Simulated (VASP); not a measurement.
# MgTe (P6_3mc) in VASP: a series of runs

Aim: see how the results for MgTe move with the level of theory and the settings. Levels: BLYP, AM05, BLYP+D3, TB-mBJ, PBE0. Tasks: band structure, chemical shielding, density of states.

Program: VASP 6.6.1. These are calculated values, not measurements. Logs are shortened: lines on timing, memory, paths and dates and some standing lists are left out, and cuts for length are marked.

**1. The crystal as given**

It takes space group P6_3mc (No. 186, hexagonal). Conventional cell: a = 4.520 Å, b = 4.520 Å, c = 7.330 Å, α = 90.00°, β = 90.00°, γ = 120.00°. Te (site symmetry 3m) is surrounded by 4 Mg at 2.74 to 2.82 Å. Mg (site symmetry 3m) has 4 Te at 2.74 to 2.82 Å as nearest neighbours.

**2. Band structure, BLYP**

File INCAR:

```
AGGAC    = 1.0          
AGGAX    = 1.0          
ALDAC    = 0.0          
ALDAX    = 1.0          
ALGO     = Normal         # electronic algorithm
EDIFF    = 1E-7           # SCF threshold, eV
ENCUT    = 520            # plane-wave cutoff, eV
GGA      = B5             # functional
ISIF     = 2              # what is computed and relaxed
ISMEAR   = -1             # smearing method
LASPH    = T              # aspherical terms in the spheres
LCHARG   = F              # write CHGCAR
LREAL    = F              # projectors in reciprocal space
LWAVE    = F              # write WAVECAR
NBANDS   = 16             # bands
NELM     = 100            # most SCF steps
PREC     = Accurate       # precision mode
SIGMA    = 0.05           # smearing width, eV
```

File KPOINTS:

```
k-points
0
Gamma
  7 7 4
```

File POSCAR:

```
MgTe
1.0
    4.5200000000      0.0000000000      0.0000000000
   -2.2600000000      3.9144348251      0.0000000000
    0.0000000000      0.0000000000      7.3300000000
Te Mg
2 2
Direct
    0.6666666667      0.3333333333      0.8850000000
    0.3333333333      0.6666666667      0.3850000000
    0.6666666667      0.3333333333      0.5000000000
    0.3333333333      0.6666666667      0.0000000000
```

File KPOINTS_OPT:

```
path GMKGALHA,LM,KH
15
line-mode
reciprocal
 0.0000000000  0.0000000000  0.0000000000  G
 0.5000000000  0.0000000000  0.0000000000  M

 0.5000000000  0.0000000000  0.0000000000  M
 0.3333333333  0.3333333333  0.0000000000  K

 0.3333333333  0.3333333333  0.0000000000  K
 0.0000000000  0.0000000000  0.0000000000  G

 0.0000000000  0.0000000000  0.0000000000  G
 0.0000000000  0.0000000000  0.5000000000  A

 0.0000000000  0.0000000000  0.5000000000  A
 0.5000000000  0.0000000000  0.5000000000  L

 0.5000000000  0.0000000000  0.5000000000  L
 0.3333333333  0.3333333333  0.5000000000  H

 0.3333333333  0.3333333333  0.5000000000  H
 0.0000000000  0.0000000000  0.5000000000  A

 0.5000000000  0.0000000000  0.5000000000  L
 0.5000000000  0.0000000000  0.0000000000  M

 0.3333333333  0.3333333333  0.0000000000  K
 0.3333333333  0.3333333333  0.5000000000  H
```

Potentials or basis: VASP PAW PBE potentials, release 64 (Te, Mg).

On the command line:

```
> cat potpaw_PBE.64/Te/POTCAR potpaw_PBE.64/Mg/POTCAR > POTCAR
> mpirun -np 1 vasp_std > vasp.out
```

OUTCAR:

```text
EDIFF = 1E-7
   ENCUT = 520
   GGA = B5
   ISIF = 2
   ISMEAR = -1
   LASPH = T
   LREAL = F
   NELM = 100
   PREC = Accurate

 ion  position               nearest neighbor table
   1  0.667  0.333  0.885-   4 2.74   4 2.74   4 2.74   3 2.82
   2  0.333  0.667  0.385-   3 2.74   3 2.74   3 2.74   4 2.82
   3  0.667  0.333  0.500-   2 2.74   2 2.74   2 2.74   1 2.82
   4  0.333  0.667  0.000-   1 2.74   1 2.74   1 2.74   2 2.82

  LATTYP: Found a hexagonal cell.
 ALAT       =     4.5200000000
 C/A-ratio  =     1.6216814159

  Lattice vectors:

 A1 = (   4.5200000000,   0.0000000000,   0.0000000000)
 A2 = (  -2.2600000000,   3.9144348251,   0.0000000000)
 A3 = (   0.0000000000,   0.0000000000,   7.3300000000)

Analysis of symmetry for initial positions (statically):
=====================================================================
 Subroutine PRICEL returns:
 Original cell was already a primitive cell.

 Routine SETGRP: Setting up the symmetry group for a
 hexagonal supercell.

 Subroutine GETGRP returns: Found 12 space group operations
 (whereof  6 operations were pure point group operations)
 out of a pool of 24 trial point group operations.

The static configuration has the point symmetry C_3v.
 The point group associated with its full space group is C_6v.

Analysis of symmetry for dynamics (positions and initial velocities):
=====================================================================
 Subroutine PRICEL returns:
 Original cell was already a primitive cell.

 Routine SETGRP: Setting up the symmetry group for a
 hexagonal supercell.

 Subroutine GETGRP returns: Found 12 space group operations
 (whereof  6 operations were pure point group operations)
 out of a pool of 24 trial point group operations.

The dynamic configuration has the point symmetry C_3v.
 The point group associated with its full space group is C_6v.

 Subroutine INISYM returns: Found 12 space group operations
 (whereof  6 operations are pure point group operations),
 and found     1 'primitive' translations

----------------------------------------------------------------------------------------

                                     Primitive cell
[... 91 lines left out ...]
   LASPH  =      T    aspherical Exc in radial PAW
   ENCUT  =  520.0 eV  38.22 Ry    6.18 a.u.   8.40  8.40 13.63*2*pi/ulx,y,z
   NELM   =    100;   NELMIN=  2; NELMDL= -5     # of ELM steps
   EDIFF  = 0.1E-06   stopping-criterion for ELM
   LREAL  =      F    real-space projection
   EDIFFG = 0.1E-05   stopping-criterion for IOM
   NSW    =      0    number of steps for IOM
   IBRION =     -1    ionic relax: 0-MD 1-quasi-New 2-CG
   NFREE  =      0    steps in history (QN), initial steepest desc. (CG)
   ISIF   =      2    stress and relaxation
   ISYM   =      2    0-nonsym 1-usesym 2-fastsym
   POTIM  = 0.5000    time-step for ionic-motion
   TEBEG  =    0.0;   TEEND  =   0.0 temperature during run
   PSTRESS=    0.0 pullay stress
   NELECT =      16.0000    total number of electrons
   NUPDOWN=      -1.0000    fix difference up-down
   EMIN   =  10.00;   EMAX   =-10.00  energy-range for DOS
   EFERMI =   0.00;   METHOD = LEGACY
   ISMEAR =    -1;   SIGMA  =   0.05  broadening in eV -4-tet -1-fermi 0-gaus
   EFERMI_NEDOS =   21; number of points for ismear=-14 and -15
   IALGO  =     38    algorithm
   IMIX   =      4    mixing-type and parameters
     AMIX     =   0.40;   BMIX     =  1.00
     AMIX_MAG =   1.60;   BMIX_MAG =  1.00
  volume/ion in A,a.u.               =      32.42       218.80
  Fermi-wavevector in a.u.,A,eV,Ry     =   0.814975  1.540080  9.036777  0.664184
  Thomas-Fermi vector in A             =   1.924979
   LORBIT       =      0    0 simple, 1 ext, 2 COOP (PROOUT), +10 PAW based schemes
   GGA     = B5    functional components
   LHFCALC =     F    Hartree Fock is set to
   AEXX    =    0.0000 exact exchange contribution
   IVDW    =     0    specifies the selected vdW correction
   LEPSILON=     F    determine dielectric tensor
   LRPA    =     F    only Hartree local field effects (RPA)
 non-spin polarized calculation
  energy-cutoff  :      520.00
  volume of cell :      129.69
 maximum number of plane-waves:      3532
 NGX is ok and might be reduce to    36
   NGX = 17   NGY = 17   NGZ = 27

 number of electron      16.0000000 magnetization

 Free energy of the ion-electron system (eV)
  ---------------------------------------------------
  ext. energy  EPLUGINS =         0.00000000
  ---------------------------------------------------
  free energy    TOTEN  =       -10.83464233 eV

  energy without entropy =      -10.83464233  energy(sigma->0) =      -10.83464233

 E-fermi :   3.6799     XC(G=0):  -7.4473

 val. band max:        2.6885713466   @ k =   0.0000   0.0000   0.0000
 cond. band min:       5.3625209015   @ k =   0.0000   0.0000   0.0000
 fundamental gap:      2.6739495549
 Fermi energy:         3.6798784419

 k-point     1 :       0.0000    0.0000    0.0000
  band No.  band energies     occupation
      1      -7.7507      2.00000
      2      -7.1079      2.00000
      3      -0.6603      2.00000
      4       2.0457      2.00000
      5       2.0457      2.00000
      6       2.5384      2.00000
[... 433 lines left out ...]
      3      -0.4584      2.00000
      4      -0.4584      2.00000
      5       0.7147      2.00000
      6       0.7147      2.00000
[... 8 lines left out ...]
     15       9.6581      0.00000
     16       9.6581      0.00000

------------------------ aborting loop because EDIFF is reached ----------------------------------------

  FORCE on cell =-STRESS in cart. coord.  units (eV):
  Direction    XX          YY          ZZ          XY          YZ          ZX
  --------------------------------------------------------------------------------------
  -------------------------------------------------------------------------------------
  Total        3.4703451      3.4703451      2.4787954      0.0000000     -0.0000000      0.0000000
  in kB       42.8718054     42.8718054     30.6224396      0.0000000     -0.0000000      0.0000000
  external PRESSURE =      38.7886835 kB  Pullay stress =       0.0000000 kB

 VOLUME and BASIS-vectors are now :
 -----------------------------------------------------------------------------
  energy-cutoff  :      520.00
  volume of cell :      129.69
      direct lattice vectors                 reciprocal lattice vectors
     4.520000000  0.000000000  0.000000000     0.221238938  0.127732360  0.000000000
    -2.260000000  3.914434825  0.000000000     0.000000000  0.255464721  0.000000000
     0.000000000  0.000000000  7.330000000     0.000000000  0.000000000  0.136425648

 POSITION                                       TOTAL-FORCE (eV/Angst)
 -----------------------------------------------------------------------------------
      2.26000      1.30481      6.48705         0.000000     -0.000000     -0.246091
     -0.00000      2.60962      2.82205        -0.000000      0.000000     -0.246091
      2.26000      1.30481      3.66500         0.000000      0.000000      0.246091
     -0.00000      2.60962      0.00000        -0.000000     -0.000000      0.246091
 -----------------------------------------------------------------------------------
    total drift:                               -0.000000     -0.000000      0.000162

  FREE ENERGIE OF THE ION-ELECTRON SYSTEM (eV)
  ---------------------------------------------------
  free  energy   TOTEN  =       -10.8346423301 eV

  energy  without entropy=      -10.8346423300  energy(sigma->0) =      -10.83464233
```

OSZICAR:

```text
N       E                     dE             d eps       ncg     rms          rms(c)
DAV:   1     0.569642632898E+02    0.56964E+02   -0.52720E+03   768   0.768E+02
DAV:   2    -0.663307854868E+01   -0.63597E+02   -0.57550E+02  1056   0.114E+02
DAV:   3    -0.111966431353E+02   -0.45636E+01   -0.45445E+01  1048   0.330E+01
DAV:   4    -0.112889028142E+02   -0.92260E-01   -0.92251E-01  1064   0.550E+00
DAV:   5    -0.112895193706E+02   -0.61656E-03   -0.61656E-03  1104   0.441E-01    0.427E+00
DAV:   6    -0.108753979189E+02    0.41412E+00   -0.54280E-01   840   0.309E+00    0.285E+00
DAV:   7    -0.108278210287E+02    0.47577E-01   -0.37727E-01  1000   0.258E+00    0.140E+00
DAV:   8    -0.108346179388E+02   -0.67969E-02   -0.18484E-02   848   0.767E-01    0.295E-01
DAV:   9    -0.108344144821E+02    0.20346E-03   -0.63505E-04   992   0.162E-01    0.152E-01
DAV:  10    -0.108346738480E+02   -0.25937E-03   -0.44300E-04   920   0.123E-01    0.823E-02
[... 45 further cycles ...]
DAV:   8    -0.375685395208E+03   -0.21585E-07      736
       N       E                     dE             ncg
DAV:   1     0.448668442292E+04   -0.66424E+04      480
DAV:   2     0.365872618558E+04   -0.82796E+03      640
DAV:   3     0.360340755703E+04   -0.55319E+02      696
DAV:   4     0.360227780741E+04   -0.11297E+01      616
DAV:   5     0.360226921582E+04   -0.85916E-02      712
DAV:   6     0.360226904932E+04   -0.16650E-03      672
DAV:   7     0.360226904559E+04   -0.37294E-05      712
DAV:   8     0.360226904539E+04   -0.20012E-06      480
DAV:   9     0.360226904539E+04   -0.33428E-08      560
```

Wall time 4.5 min (1 thread of Intel Xeon Platinum 8488C (Sapphire Rapids), shared host); peak memory 0.29 GiB.

Results:

```yaml
Free_energy: -10.8346 eV
Pressure: 3.9 GPa
Largest_force: 0.246 eV/Å
Band_gap_on_the_k_mesh: 2.67 eV, direct
Band_gap_along_the_path: 2.67 eV, direct
```

Forces in eV/Å, atoms in the order of the input:
```
Te   0.000  0.000 -0.246
Te   0.000  0.000 -0.246
Mg   0.000  0.000  0.246
Mg   0.000  0.000  0.246
```

Stress tensor (GPa, compression positive):
```
4.29 0.00 0.00
0.00 4.29 0.00
0.00 0.00 3.06
```

Levels at the corners of the path, in eV from the valence-band top:
```csv
point,band 6,band 7,band 8,band 9,band 10,band 11
Γ,-0.15,-0.15,0.00,2.67,2.99,5.28
M,-1.40,-1.04,-0.60,3.14,3.94,4.40
M,-1.40,-1.04,-0.60,3.14,3.94,4.40
K,-1.55,-1.47,-1.47,3.65,5.80,5.80
K,-1.55,-1.47,-1.47,3.65,5.80,5.80
Γ,-0.15,-0.15,0.00,2.67,2.99,5.28
Γ,-0.15,-0.15,0.00,2.67,2.99,5.28
A,-0.41,-0.41,-0.41,3.53,3.53,5.54
A,-0.41,-0.41,-0.41,3.53,3.53,5.54
L,-1.04,-0.95,-0.95,3.30,3.30,4.26
L,-1.04,-0.95,-0.95,3.30,3.30,4.26
H,-2.11,-0.69,-0.69,3.97,3.97,5.29
H,-2.11,-0.69,-0.69,3.97,3.97,5.29
A,-0.41,-0.41,-0.41,3.53,3.53,5.54
L,-1.04,-0.95,-0.95,3.30,3.30,4.26
M,-1.40,-1.04,-0.60,3.14,3.94,4.40
K,-1.55,-1.47,-1.47,3.65,5.80,5.80
H,-2.11,-0.69,-0.69,3.97,3.97,5.29
```

Caveat: the PAW data sets were made with another functional, which shifts forces and pressure a little; spin-orbit coupling is left out, which moves the levels of the heavy elements.

**3. Band structure, AM05**

File INCAR:

```
SYSTEM = MgTe
ALGO     = Normal         ! electronic algorithm
EDIFF    = 1E-6           ! SCF threshold, eV
ENCUT    = 520            ! plane-wave cutoff, eV
GGA      = AM             ! functional
ISIF     = 2              ! what is computed and relaxed
ISMEAR   = -1             ! smearing method
LASPH    = .True.         ! aspherical terms in the spheres
LCHARG   = .False.        ! write CHGCAR
LREAL    = .False.        ! projectors in reciprocal space
LWAVE    = .False.        ! write WAVECAR
NELM     = 100            ! most SCF steps
PREC     = Accurate       ! precision mode
SIGMA    = 0.05           ! smearing width, eV
```

File KPOINTS:

```
k-points
0
Gamma
  7 7 4
  0 0 0
```

POSCAR is that of step 2.

KPOINTS_OPT: that of step 2 with these lines changed.

```diff
@@ -1,3 +1,3 @@
 path GMKGALHA,LM,KH
-15
+10
 line-mode
```

Potentials or basis: VASP PAW PBE potentials, release 64 (Te, Mg).

On the command line:

```
> cat potpaw_PBE.64/Te/POTCAR potpaw_PBE.64/Mg/POTCAR > POTCAR
> mpirun -np 1 vasp_std > vasp.out
```

OUTCAR:

```text
SYSTEM = MgTe
   EDIFF = 1E-6
   ENCUT = 520
   GGA = AM
   ISIF = 2
   ISMEAR = -1
   LASPH = .True.
   LREAL = .False.
   NELM = 100
   PREC = Accurate

 ion  position               nearest neighbor table
   1  0.667  0.333  0.885-   4 2.74   4 2.74   4 2.74   3 2.82
   2  0.333  0.667  0.385-   3 2.74   3 2.74   3 2.74   4 2.82
   3  0.667  0.333  0.500-   2 2.74   2 2.74   2 2.74   1 2.82
   4  0.333  0.667  0.000-   1 2.74   1 2.74   1 2.74   2 2.82

  LATTYP: Found a hexagonal cell.
 ALAT       =     4.5200000000
 C/A-ratio  =     1.6216814159

  Lattice vectors:

 A1 = (   4.5200000000,   0.0000000000,   0.0000000000)
 A2 = (  -2.2600000000,   3.9144348251,   0.0000000000)
 A3 = (   0.0000000000,   0.0000000000,   7.3300000000)

Analysis of symmetry for initial positions (statically):
=====================================================================
 Subroutine PRICEL returns:
 Original cell was already a primitive cell.

 Routine SETGRP: Setting up the symmetry group for a
 hexagonal supercell.

 Subroutine GETGRP returns: Found 12 space group operations
 (whereof  6 operations were pure point group operations)
 out of a pool of 24 trial point group operations.
[... 187 lines left out ...]
     10       5.1707      0.00000
     11       7.4602      0.00000
     12       7.4602      0.00000
[... 331 lines left out ...]
 k-point    24 :       0.2857    0.2857    0.5000
  band No.  band energies     occupation
      1      -7.4156      2.00000
      2      -7.4156      2.00000
      3      -0.9169      2.00000
      4      -0.9169      2.00000
      5       0.2415      2.00000
      6       0.2415      2.00000
      7       1.5365      2.00000
      8       1.5365      2.00000
      9       6.0996      0.00000
     10       6.0996      0.00000
     11       7.4721      0.00000
     12       7.4721      0.00000

------------------------ aborting loop because EDIFF is reached ----------------------------------------

  FORCE on cell =-STRESS in cart. coord.  units (eV):
  Direction    XX          YY          ZZ          XY          YZ          ZX
  --------------------------------------------------------------------------------------
  -------------------------------------------------------------------------------------
  Total        1.6938430      1.6938430      0.5737933      0.0000000      0.0000000     -0.0000000
  in kB       20.9253274     20.9253274      7.0885041      0.0000000      0.0000000     -0.0000000
  external PRESSURE =      16.3130530 kB  Pullay stress =       0.0000000 kB

 VOLUME and BASIS-vectors are now :
 -----------------------------------------------------------------------------
  energy-cutoff  :      520.00
  volume of cell :      129.69
      direct lattice vectors                 reciprocal lattice vectors
     4.520000000  0.000000000  0.000000000     0.221238938  0.127732360  0.000000000
    -2.260000000  3.914434825  0.000000000     0.000000000  0.255464721  0.000000000
     0.000000000  0.000000000  7.330000000     0.000000000  0.000000000  0.136425648

 POSITION                                       TOTAL-FORCE (eV/Angst)
 -----------------------------------------------------------------------------------
      2.26000      1.30481      6.48705        -0.000000      0.000000     -0.225552
     -0.00000      2.60962      2.82205         0.000000      0.000000     -0.225552
      2.26000      1.30481      3.66500         0.000000      0.000000      0.225552
     -0.00000      2.60962      0.00000        -0.000000     -0.000000      0.225552
 -----------------------------------------------------------------------------------
    total drift:                               -0.000000     -0.000000      0.000301

  FREE ENERGIE OF THE ION-ELECTRON SYSTEM (eV)
  ---------------------------------------------------
  free  energy   TOTEN  =       -12.9311193422 eV

  energy  without entropy=      -12.9311193421  energy(sigma->0) =      -12.93111934
```

OSZICAR:

```text
N       E                     dE             d eps       ncg     rms          rms(c)
DAV:   1     0.605156784306E+02    0.60516E+02   -0.55104E+03   576   0.102E+03
DAV:   2    -0.870240434843E+01   -0.69218E+02   -0.65851E+02   852   0.140E+02
[... 40 lines left out ...]
DAV:   8    -0.573076966447E+03   -0.14839E-05      464
DAV:   9    -0.573076966542E+03   -0.94549E-07      356
       N       E                     dE             ncg
DAV:   1     0.242000190756E+04   -0.78797E+04      432
DAV:   2     0.129178349790E+04   -0.11282E+04      552
DAV:   3     0.121025708711E+04   -0.81526E+02      544
DAV:   4     0.120847116088E+04   -0.17859E+01      576
DAV:   5     0.120844248928E+04   -0.28672E-01      544
DAV:   6     0.120844165210E+04   -0.83718E-03      624
DAV:   7     0.120844163334E+04   -0.18761E-04      484
DAV:   8     0.120844163229E+04   -0.10488E-05      416
DAV:   9     0.120844163223E+04   -0.63515E-07      344
```

Wall time 2.8 min (1 thread of Intel Xeon Platinum 8175M at 2.50GHz (Skylake/Cascade Lake), shared host); peak memory 0.26 GiB.

What came out:

```yaml
Free_energy: -12.9311 eV
Pressure: 1.6 GPa
Largest_force: 0.226 eV/Å
Band_gap_on_the_k_mesh: 2.55 eV, direct
Band_gap_along_the_path: 2.55 eV, direct
```

Forces in eV/Å, atoms in the order of the input:
```
Te   0.000  0.000 -0.226
Te   0.000  0.000 -0.226
Mg   0.000  0.000  0.226
Mg   0.000  0.000  0.226
```

Levels at the corners of the path, in eV from the valence-band top:
```tsv
point	band 6	band 7	band 8	band 9	band 10	band 11
Γ	-0.15	-0.15	0.00	2.55	2.90	5.19
M	-1.43	-1.08	-0.61	3.03	3.82	4.29
M	-1.43	-1.08	-0.61	3.03	3.82	4.29
K	-1.58	-1.52	-1.52	3.47	5.81	5.81
K	-1.58	-1.52	-1.52	3.47	5.81	5.81
Γ	-0.15	-0.15	0.00	2.55	2.90	5.19
Γ	-0.15	-0.15	0.00	2.55	2.90	5.19
A	-0.42	-0.42	-0.42	3.44	3.44	5.44
A	-0.42	-0.42	-0.42	3.44	3.44	5.44
L	-1.07	-0.98	-0.98	3.18	3.18	4.14
L	-1.07	-0.98	-0.98	3.18	3.18	4.14
H	-2.17	-0.70	-0.70	3.85	3.85	5.13
H	-2.17	-0.70	-0.70	3.85	3.85	5.13
A	-0.42	-0.42	-0.42	3.44	3.44	5.44
L	-1.07	-0.98	-0.98	3.18	3.18	4.14
M	-1.43	-1.08	-0.61	3.03	3.82	4.29
K	-1.58	-1.52	-1.52	3.47	5.81	5.81
H	-2.17	-0.70	-0.70	3.85	3.85	5.13
```

Caveat: the PAW data sets were made with another functional, which shifts forces and pressure a little; spin-orbit coupling is left out, which moves the levels of the heavy elements. A hybrid or GW would open this gap; AM05 tends to underestimate it.

[end of part 1 of 2]
